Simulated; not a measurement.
PIr2: single run

Input:

```yaml
crystal:
  lattice:
    - [0.0, 2.78637232, 2.78637232]
    - [2.78637232, 0.0, 2.78637232]
    - [2.78637232, 2.78637232, 0.0]
  atoms:
    - { symbol: Ir, position: [0.25, 0.25, 0.25] }
    - { symbol: Ir, position: [0.75, 0.75, 0.75] }
    - { symbol: P, position: [0.0, 0.0, 0.0] }
  symmetry: { tolerance: 0.0003 }
kpoints:
  mp_grid: { grid: [6, 6, 6], shift: [0, 0, 0] }
magnetization:
  spin_polarized: false
scf:
  occupations: { method: fermi_dirac, width: 1.0 }
  max_iter: 100
hamiltonian:
  pseudopotentials: { kind: paw }
  xc: r2scan
basis:
  ecutwfc: 500
output:
  forces: true
  stress: true
  eigenvalues: true
```

The command:

```bash
dft run input.yaml --threads 1 --pin off --max-ram 2560MiB --backend cpu --events-out ev --progress --plain --runs-dir out
```

Origin of the cell: a database entry, scaled a little.

Output (shortened):

```
SCF iter   1: F=—  HF=-24660.322207 eV  Δρ=1.89e-2  dr2=6.15e-2  dr2_τ=1.19e-1
SCF iter   2: F=—  HF=-24660.392706 eV  Δρ=9.92e-3  dr2=1.24e-2  dr2_τ=2.17e-3
SCF iter   3: F=—  HF=-24660.394650 eV  Δρ=2.77e-3  dr2=1.56e-3  dr2_τ=1.37e-4
SCF iter   4: F=—  HF=-24660.394808 eV  Δρ=4.54e-4  dr2=1.43e-4  dr2_τ=3.72e-6
SCF iter   5: F=—  HF=-24660.394789 eV  Δρ=1.40e-4  dr2=4.10e-6  dr2_τ=7.76e-7
SCF iter   6: F=—  HF=-24660.394797 eV  Δρ=3.00e-5  dr2=4.39e-7  dr2_τ=2.44e-8
SCF iter   7: F=-24660.394798 eV  HF=-24660.394798 eV  Δρ=5.56e-6  dr2=1.02e-8  dr2_τ=1.84e-9
SCF 1 converged in 7 iterations: F = -24660.394798 eV  dr2 = 1.02e-8
SCF converged after 7 iterations
Free energy (F): -24660.394798 eV
Harris-Foulkes:  -24660.394798 eV  (|F-HF|=2.03e-9)
Internal energy: -24654.923583 eV  (E = F + TS)
E sigma→0 (E₀):  -24657.659190 eV
Entropy (-TS):   -5.471214 eV (-1823.738 meV/atom)
[… 17 lines left out …]
  Σ components = -24660.394798   (vs F -24660.394798, Δ=0.00e0)
--- Forces (eV/Å), atoms counted from 1 ---
  atom   1  Ir     0.000000     0.000000     0.000000
  atom   2  Ir    -0.000000     0.000000     0.000000
  atom   3  P     -0.000000     0.000000     0.000000
  max |Σ_I F_I| component: 1.85e-17 eV/Å
--- Stress (GPa, compression-positive) ---
       13.390882       0.000000       0.000000
        0.000000      13.390882       0.000000
        0.000000       0.000000      13.390882
  P = ⅓ Tr σ = 13.3909 GPa (133.909 kbar)
```

Question: Why shouldn't this run be trusted?

Answer: It holds a smearing of electronvolts: `scf.occupations` typed as { method: fermi_dirac, width: 1.0 }. Self-consistency was reached. Its numbers aren't properties of the system.

It ran for 2.8 s on 1 thread of Arm Neoverse V2 (shared host), peak memory 0.4 GiB, from the program's own first density.
